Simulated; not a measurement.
CrAgO2:

```
CELL_PARAMETERS angstrom
1.49250 0.86170 6.17000
-1.49250 0.86170 6.17000
0.00000 -1.72339 6.17000
ATOMIC_POSITIONS crystal
Ag 0.00000 0.00000 0.00000
Cr 0.50000 0.50000 0.50000
O 0.88810 0.88810 0.88810
O 0.11190 0.11190 0.11190
```

Base run:

```yaml
Program: an electronic-structure code
Functional: LDA
Potentials_or_basis: all-electron LAPW, scalar-relativistic
Cutoff: 373 eV (chosen from the basis error)
Basis_error_allowed: 0.002 eV/atom
k_mesh: 10 × 10 × 10
Occupations: fermi-dirac, width 0.05 eV
Spin: collinear spin, ferromagnetic start
Starting_moments: "[0.0, 3.0, 0.0, 0.0] μB"
```

Its results: band gap on the k mesh 0.34 eV, indirect (least direct gap 0.67 eV); pressure -9.6 GPa; net moment 3.00 μB per cell; site moments Ag +0.03; Cr +2.64; O +0.01 μB; largest force 0.764 eV/Å.

The run is repeated on the same cell with these changes: functional from LDA to r2SCAN. What comes out?

Band gap on the k mesh 1.46 eV, indirect (least direct gap 1.93 eV); pressure 0.1 GPa; net moment 3.00 μB per cell; site moments Ag +0.02; Cr +2.70; O +0.01 μB; largest force 0.572 eV/Å.

r2SCAN gives the wider gap, since meta-GGAs in the generalised Kohn-Sham scheme recover part of the derivative discontinuity.

Caveats: a cell with one magnetic atom can't hold antiferromagnetic order, which such compounds often take.

Wall times with 4 atoms in the input: LDA band structure, 69 s; r2SCAN band structure, 84 s. They ran on 4 threads of Intel Xeon at 2.7 GHz. Launch command: `dft run input.yaml --threads 4 --pin off --max-ram 12288MiB --backend cpu --events-out ev --progress --plain --runs-dir out`. Each time covers all that its run computed. The hosts were shared, so the times are rough. The program was a development build.
